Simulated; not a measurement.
**CdTe: single point with PBE**

Crystal: CdTe.

```
Te Cd
1.0
     2.36054   -4.03615    0.00000
     2.36054    4.03615    0.00000
     0.00000    0.00000    7.63690
Te Cd
2 2
Cartesian
  2.4099 2.5668 4.8352
  2.3650 -2.5521 0.9192
  2.3688 -2.7852 3.7870
  2.3943 2.7953 0.0530
```

The cell comes from a database or a generator and needn't be the stable form of this composition.

The cell isn't the ideal one: atoms moved at random, drawn with an rms of 0.05 Å.

| Property | Result |
| --- | --- |
| Program | unnamed code |
| Task | single point |
| Functional | PBE |
| Potentials or basis | built-in PAW |
| Cutoff | 420 eV (not typed: the program's choice for these potentials) |
| k mesh | 7 × 7 × 4 |
| Occupations | fermi-dirac, width 0.05 eV |
| Spin | no spin polarisation |

```
Pressure               : -0.1 GPa
Largest force          : 0.360 eV/Å
Band gap on the k mesh : 0.57 eV, direct
```

Forces on the atoms (eV/Å):
```
Te  -0.151  0.147 -0.292
Te   0.145 -0.184  0.260
Cd   0.127 -0.058  0.164
Cd  -0.122  0.094 -0.132
```

Stress tensor (GPa, compression positive):
```
 0.11 -0.32 -0.01
-0.32 -0.52  0.04
-0.01  0.04  0.00
```

Levels at points of the mesh, in eV from the valence-band top:
```tsv
k point	band 34	band 35	band 36	band 37	band 38	band 39
(0.00, 0.00, 0.00)	-0.07	-0.04	0.00	0.57	1.56	4.42
(0.00, 0.00, -0.50)	-0.46	-0.35	-0.25	1.71	2.05	4.76
```

It took 26 s on 2 threads of AMD EPYC 7B13 (Zen 3), on a shared host, peak memory 0.72 GiB.

Caveat: odd divisions of the mesh miss points on the zone boundary, where band edges often lie, so the gap on the mesh can be too wide; spin-orbit coupling is left out, which moves the levels of the heavy elements.
